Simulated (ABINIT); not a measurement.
Crystal: GdZn.

```
Gd Zn
1.0
     3.61800    0.00000    0.00000
     0.00000    3.61800    0.00000
     0.00000    0.00000    3.61800
Gd Zn
1 1
Direct
  0.00000 0.00000 0.00000
  0.50000 0.50000 0.50000
```

```yaml
Program: ABINIT 10.8.3 (patched build)
Task: relaxation of cell and atoms
Functional: PBEsol
Potentials_or_basis: JTH PAW PBE v2.0
Cutoff: 599 eV
k_mesh: 5 × 5 × 5
Occupations: fermi-dirac, width 0.05 eV
Spin: collinear spin, ferromagnetic start
Starting_moments: "[7.0, 0.0] μB"
```

At the start: pressure -3.6 GPa; volume 23.68 Å³/atom.

Problem. Where does the relaxation end?

Solution. Over 5 steps the energy falls by 19.4 meV/atom and the volume is 22.03 Å³/atom (-7.0 %); space group Pm-3m (No. 221, to 0.05 Å); moment 7.48 μB per cell.

The path:
```tsv
step	energy change (eV)	largest force (eV/Å)	pressure (GPa)	volume (Å³)
1	0.0000	0.0000	-3.59	47.36
2	-0.0108	0.0000	-3.09	46.84
3	-0.0388	0.0000	0.17	43.93
4	-0.0388	0.0000	-0.01	44.07
5	-0.0388	0.0000	0.00	44.06
```

Final structure:
```
CELL_PARAMETERS angstrom
3.53196 0.00000 0.00000
0.00000 3.53196 0.00000
0.00000 0.00000 3.53196
ATOMIC_POSITIONS crystal
Gd 0.00000 0.00000 0.00000
Zn 0.50000 0.50000 0.50000
```

Caveat: the PAW data sets were made with another functional, which shifts forces and pressure a little; without U or exact exchange the f levels are misplaced, which can close gaps and shift moments and volumes.

The PBEsol cell relaxation behind this (2 atoms in its input) took 4.5 min on one thread of Intel Xeon 6975P-C (Granite Rapids). Command: `abinit run.abi > log 2>&1`. The host was shared, so the time is rough.
